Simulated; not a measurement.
## Two inputs for K₂CaC₂O₆

This input was run with an electronic-structure code:

```yaml
crystal:
  lattice:
    - [2.6911, 1.5537073094, 6.052]
    - [-2.6911, 1.5537073094, 6.052]
    - [0.0, -3.1074146188, 6.052]
  atoms:
    - { symbol: K, position: [0.2093739027, 0.2093739027, 0.2093739027] }
    - { symbol: K, position: [0.7906260973, 0.7906260973, 0.7906260973] }
    - { symbol: Ca, position: [0.0, 0.0, 0.0] }
    - { symbol: C, position: [0.5878533175, 0.5878533175, 0.5878533175] }
    - { symbol: C, position: [0.4121466825, 0.4121466825, 0.4121466825] }
    - { symbol: O, position: [0.7262633134, 0.3093831034, 0.7262633134] }
    - { symbol: O, position: [0.7262633134, 0.7262633134, 0.3093831034] }
    - { symbol: O, position: [0.3093831034, 0.7262633134, 0.7262633134] }
    - { symbol: O, position: [0.2737366866, 0.6906168966, 0.2737366866] }
    - { symbol: O, position: [0.6906168966, 0.2737366866, 0.2737366866] }
    - { symbol: O, position: [0.2737366866, 0.2737366866, 0.6906168966] }
kpoints:
  mp_grid: { grid: [5, 5, 5] }
scf:
  occupations: { method: fermi_dirac, width: 0.02 }
  max_iter: 60
hamiltonian:
  xc: pbe
  pseudopotentials: { kind: paw }
  hubbard: { sites: [{ species: C, l: p, u_eff: 40.0 }] }
output:
  forces: true
  stress: true
  populations: true
  efg:
    quadrupole_moments_barn: { K: 0.0603, Ca: -0.0408, O: -0.02558 }
    contact_densities: true
```

It converged. Of its output the block on the nuclei alone is shown, without the SCF iterations, energies, forces and stress (one atom of each set):

```
--- PAW observables at the nuclei: V_zz in 10²¹ V/m², potentials from the cell's mean, atoms counted from 1 ---
  atom   1  K  V_zz =    +2.352850   η = 0.0000   by run symmetry: allowed   C_q = +3.4306 MHz
            electrostatic potential = -2065.487636 V   contact ρ = 34766.989572 e/Å³
  atom   3  Ca V_zz =    +0.212076   η = 0.0000   by run symmetry: allowed   C_q = -0.2092 MHz
            electrostatic potential = -2213.939110 V   contact ρ = 41253.001972 e/Å³
  atom   4  C  V_zz =   +11.082665   η = 0.0000   by run symmetry: allowed
            electrostatic potential = -404.103305 V   contact ρ = 872.237755 e/Å³
  atom   6  O  V_zz =   +17.484681   η = 0.0111   by run symmetry: allowed   C_q = -10.8147 MHz
            electrostatic potential = -621.649953 V   contact ρ = 2156.491162 e/Å³
```

**Question.** Can these gradients be trusted, and how do they compare with a run on standard settings?

**Answer.** No. Against the standard input the change is `hamiltonian.hubbard`: not typed → {sites: [{species: C, l: p, u_eff: 40.0}]}; `scf.max_iter`: not typed → 60. A site carries the number of its first atom; V_zz in 10²¹ V/m².

```json
{"site": "K", "V_zz standard": "2.20", "η standard": "0.00", "V_zz here": "2.35", "η here": "0.00"}
{"site": "Ca", "V_zz standard": "-0.15", "η standard": "0.00", "V_zz here": "0.21", "η here": "0.00"}
{"site": "C", "V_zz standard": "2.60", "η standard": "0.00", "V_zz here": "11.08", "η here": "0.00"}
{"site": "O", "V_zz standard": "12.03", "η standard": "0.98", "V_zz here": "17.48", "η here": "0.01"}
```

The largest change of V_zz is on C, from 2.60 to 11.08. Where |V_zz| stays above 0.1, η moves most on O, from 0.98 to 0.01. V_zz changes sign on Ca (same axis). At these positions, which the reference run relaxed to, the changed run has forces up to 3.2 eV/Å, so its atoms aren't at their own equilibrium. Its pressure is 12 GPa, against 2 GPa in the reference run. The changed input holds an enormous U, so its numbers aren't properties of the crystal.

Of two timed runs behind this (inputs of 11 atoms), the shorter needed 10 s of wall time and the longer 17 s, on one thread of Intel Xeon 6975P-C (Granite Rapids). Launch command: `dft run input.yaml --threads 1 --pin off --max-ram 3072MiB --backend cpu --events-out ev --progress --plain --runs-dir out`. The hosts were shared, so the times are rough. The program was a development build.
